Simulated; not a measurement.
**Competing spin states in MnF3**

```yaml
crystal:
  lattice:
    - [4.45200, -2.51850, 0.00000]
    - [4.45200, 2.51850, 0.00000]
    - [-3.18229, 0.00000, 4.47754]
  atoms:
    - { symbol: Mn, position: [0.00000, 0.50000, 0.50000] }
    - { symbol: Mn, position: [0.50000, 0.00000, 0.00000] }
    - { symbol: F, position: [0.84000, 0.76800, 0.23200] }
    - { symbol: F, position: [0.23200, 0.16000, 0.26800] }
    - { symbol: F, position: [0.16000, 0.23200, 0.76800] }
    - { symbol: F, position: [0.76800, 0.84000, 0.73200] }
    - { symbol: F, position: [0.63300, 0.36700, 0.25000] }
    - { symbol: F, position: [0.36700, 0.63300, 0.75000] }
```

Computed with plane-wave PAW DFT: r2SCAN with U_eff = 2.7 eV on Mn d (all-electron-ortho-atomic projectors), 500 eV cutoff, 5×5×5 Γ-centred mesh, fermi-dirac occupations of width 0.050 eV. The atoms are fixed and numbered as listed; spin is collinear, without spin-orbit coupling.

Different starts of the self-consistent cycle ended in different solutions. Their moments in μB:

| state | Mn1 | Mn2 | other atoms together | size of the net moment a cell |
| --- | --- | --- | --- | --- |
| A | 3.27 | 3.27 | 0.17 | 8.00 |
| B | 3.22 | -3.22 | 0.00 | 0.00 |
| C | 0.00 | 0.00 | 0.00 | 0.00 |

Site moments are taken in small spheres that don't touch (radius about 0.4 of the atom's shortest bond), so those of the magnetic atoms read low, and they needn't add up to the net moment. State C was run without spin polarisation.

Rank the states by energy at zero smearing.

State A (parallel moments) is lowest; B (antiparallel, compensated) lies 11.2 meV above it, C (without moments) lies 870 meV above it, all counted an atom of the cell.

Which states have a gap on the mesh, and what pressure does each exert on this cell?

A: gap 1.28 eV, 3.7 GPa; B: gap 2.53 eV, 3.3 GPa; C: gap 1.31 eV, -4.5 GPa (positive in compression). Moments take up room: without them the pressure is lower, so that state wants a smaller cell.

What do states A and B say about the exchange?

Between A and B the moments keep their size (3.27 against 3.22 μB in the mean), so the difference mostly measures the exchange between the flipped sites: the parallel order gains 45 meV for each Mn atom. The nearest flipped pair stands 3.63 Å apart. Flipped pairs are linked through F; the widest Mn–F–Mn angle among the nearer links is 147°, at 3.73 Å between the metal atoms.

What does magnetism gain here?

870 meV an atom of the cell, or 3482 meV for each Mn atom, against state C, which has none. A run without spin would miss this and give wrong energies and forces. That state isn't the paramagnet, which keeps its moments, so this is no ordering energy, and a U raises it further by its penalty on part-filled orbitals.

The cell is that of a Crystallography Open Database entry, unchanged.

Caveats: only orders that fit this cell and collinear spins were tried, so the true order may need a larger cell or canted moments; atoms and cell are not relaxed, and each state would relax in its own way; the U is a value in common use, not computed for this crystal; one start a pattern, so a lower state of the same pattern may exist; the atoms stand off equilibrium, with forces up to 0.6 eV/Å.
